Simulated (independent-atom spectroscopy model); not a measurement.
Simulated for a thin foil from relativistic binary-encounter-Bethe cross sections with tabulated yields, Coster-Kronig feeding and branching; no absorption or detector response. Only a fixed set of main lines is modelled (Kα, Kβ; from Sc Lℓ, Lη, Lα, Lβ1-4,6,15, Lγ1-3; from Gd Mα and Mβ, which are rough), and Siegbahn partners within 80 eV are merged at their weighted mean. Lines under 0.5 % are left out. Conditions: 200 keV beam, spectrum up to 10 keV.

Question: Which composition gives this spectrum?

```tsv
energy (keV)	relative intensity
0.525	62.2
1.582	1.3
1.806	31.7
1.872	13.6
1.943	1.9
2.422	100.0
2.525	51.0
9.419	3.2
```

In this model the signal per atom, relative to the largest, is 0.311 for the peak at 0.525, 0.635 for the peak at 1.806, 1.00 for the peak at 2.422.

A. SrBi₂O₄
B. SrBi₅O₉
C. SrBiO₃
D. Sr₄BiO₇

Answer: A. Assignments: 0.525 O Kα1,2, 1.582 Sr Lℓ, 1.806 Sr Lα1,2, 1.872 Sr Lβ1, 1.943 Sr Lβ3,4, 2.422 Bi Mα1,2, 2.525 Bi Mβ, 9.419 Bi Lℓ. Intensity over signal per atom gives O 62.2/0.311 ≈ 200, Sr 31.7/0.635 ≈ 50, Bi 100.0/1.00 ≈ 100, in the ratio 4 : 1 : 2.
